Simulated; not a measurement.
Input and command of a calculation (plane waves; scalar-relativistic PAW potentials unless the input names others):

```yaml
crystal:
  lattice:
    - [0.0, 6.1240409, 6.1240409]
    - [6.1240409, 0.0, 6.1240409]
    - [6.1240409, 6.1240409, 0.0]
  atoms:
    - { symbol: Li, position: [0.5, 0.5, 0.5] }
    - { symbol: Li, position: [0.25, 0.25, 0.25] }
    - { symbol: Li, position: [0.75, 0.75, 0.75] }
    - { symbol: Sb, position: [0.0, 0.0, 0.0] }
basis:
  ecutwfc: 420
kpoints:
  mp_grid: { grid: [8, 8, 8] }
hamiltonian:
  xc: pbe
scf:
  occupations: { method: gaussian, width: 0.02 }
  max_iter: 60
output:
  forces: true
  eigenvalues: true
  stress: true
```

```bash
dft run input.yaml --threads 1 --pin off --max-ram 2560MiB --backend cpu --events-out ev --progress --plain --runs-dir out
```

Abridged log:
```
Pseudopotentials: kind: paw
Pseudopotential: Li, paw, valence charge 3, recommended cutoff 420 eV (normal)
Pseudopotential: Sb, paw, valence charge 15, recommended cutoff 420 eV (normal)
Functional definition: PBE
Crystal: 4 atoms, lattice volume = 459.351 Å³
Basis set: ecut = 420 eV, 8873 PW (Γ), exchange–correlation on 120×120×120 points (8 copies of the dense FFT grid, shifted against one another)
Bands: 16, of which v1, the nominal top of the filled ones, is band 12 counted from 1 (11 counted from 0)
Symmetry: 48 space group operations
Space group: Fm-3m (ITA 225), of the structure as read, at distance tolerance 7.7e-5 Å
k-points: 29 of 512
Initial density: superposition of atomic densities (neutral atoms: chi_scale 0, normalization atom), corrected by the library's trained network
Initial wavefunctions: pseudopotential atomic-orbital guess
Functional: x = pbe(κ = 0.804, μ = 0.21951497), c = pbe(β = 0.06672455)
SCF iter   1: F=—  HF=-7094.709406 eV  |F-HF|=—  |Δ(HF+E_count)|=         —  Δρ=2.03e-2  dr2=1.56e1  ethr=1.77e-3  ⟨swp⟩=7.7  Hψ=2631  notcnv=0
SCF iter   2: F=—  HF=-7092.924900 eV  |F-HF|=—  |Δ(HF+E_count)|=    1.78e0  Δρ=1.57e-2  dr2=6.83e0  ethr=1.77e-3  ⟨swp⟩=4.4  Hψ=1302  notcnv=0  defer=1
SCF iter   3: F=—  HF=-7092.521213 eV  |F-HF|=—  |Δ(HF+E_count)|=   4.04e-1  Δρ=5.46e-3  dr2=1.30e0  ethr=1.77e-3  ⟨swp⟩=3.0  Hψ=1006  notcnv=0
SCF iter   4: F=—  HF=-7092.413099 eV  |F-HF|=—  |Δ(HF+E_count)|=   1.08e-1  Δρ=2.60e-3  dr2=1.75e-1  ethr=1.77e-3  ⟨swp⟩=2.0  Hψ=733  notcnv=0
SCF iter   5: F=—  HF=-7092.451160 eV  |F-HF|=—  |Δ(HF+E_count)|=   3.81e-2  Δρ=2.84e-3  dr2=3.41e-1  ethr=7.29e-4  ⟨swp⟩=2.0  Hψ=537  notcnv=0
SCF iter   6: F=—  HF=-7092.424994 eV  |F-HF|=—  |Δ(HF+E_count)|=   2.62e-2  Δρ=3.70e-4  dr2=2.44e-3  ethr=7.29e-4  ⟨swp⟩=2.0  Hψ=615  notcnv=0
SCF iter   7: F=—  HF=-7092.427291 eV  |F-HF|=—  |Δ(HF+E_count)|=   2.30e-3  Δρ=2.40e-4  dr2=2.03e-3  ethr=1.01e-5  ⟨swp⟩=2.0  Hψ=753  notcnv=0
SCF iter   8: F=—  HF=-7092.427261 eV  |F-HF|=—  |Δ(HF+E_count)|=   2.98e-5  Δρ=1.11e-4  dr2=4.67e-4  ethr=8.47e-6  ⟨swp⟩=1.0  Hψ=464  notcnv=0
SCF iter   9: F=—  HF=-7092.427249 eV  |F-HF|=—  |Δ(HF+E_count)|=   1.21e-5  Δρ=1.33e-5  dr2=4.45e-6  ethr=1.95e-6  ⟨swp⟩=1.1  Hψ=467  notcnv=0
SCF iter  10: F=—  HF=-7092.427279 eV  |F-HF|=—  |Δ(HF+E_count)|=   2.98e-5  Δρ=4.45e-6  dr2=4.07e-7  ethr=1.85e-8  ⟨swp⟩=2.0  Hψ=555  notcnv=0
SCF iter  11: F=-7092.427279 eV  HF=-7092.427279 eV  |F-HF|=1.29e-8  |Δ(HF+E_count)|=   2.21e-7  Δρ=1.99e-6  dr2=5.38e-8  ethr=4.17e-10  ⟨swp⟩=7.4  Hψ=2287  notcnv=0
SCF 1 converged in 11 iterations: F = -7092.427279 eV  dr2 = 5.38e-8
SCF converged after 11 iterations
Free energy (F): -7092.427279 eV
Harris-Foulkes:  -7092.427279 eV  (|F-HF|=1.29e-8)
Internal energy: -7092.426664 eV  (E = F + TS)
E sigma→0 (E₀):  -7092.426972 eV
Entropy (-TS):   -0.000615 eV (-0.154 meV/atom)
Fermi energy:    -1.604325 eV
--- Forces (eV/Å), atoms counted from 1 ---
  atom   1  Li     0.00000000     0.00000000     0.00000000
  atom   2  Li     0.00000000     0.00000000     0.00000000
  atom   3  Li     0.00000000     0.00000000     0.00000000
  atom   4  Sb     0.00000000     0.00000000     0.00000000
--- Stress (GPa, compression-positive) ---
       -1.587138       0.000000       0.000000
        0.000000      -1.587138       0.000000
        0.000000       0.000000      -1.587138
  P = ⅓ Tr σ = -1.5871 GPa (-15.871 kbar)
```

Task: The run was meant for a cell not far from equilibrium. What should be changed?

Result: The fault is a lattice typed in bohr (lattice vectors times 1.890). Setting it back cures it. The run converged all the same, with an energy at zero smearing 2.2 eV/atom above the reference's, pressure -1.59 GPa, largest force 0.000 eV/Å, no gap on the mesh, so convergence alone doesn't show that an input is right. A reference run of the cell with lattice vectors 0.0000 3.2407 3.2407; 3.2407 0.0000 3.2407; 3.2407 3.2407 0.0000 Å and the atoms in their places converged with pressure 1.09 GPa, largest force 0.000 eV/Å, gap on the mesh 0.73 eV.

It took 13 s on 1 thread of Arm Neoverse V1, on a shared host, peak memory 0.62 GiB.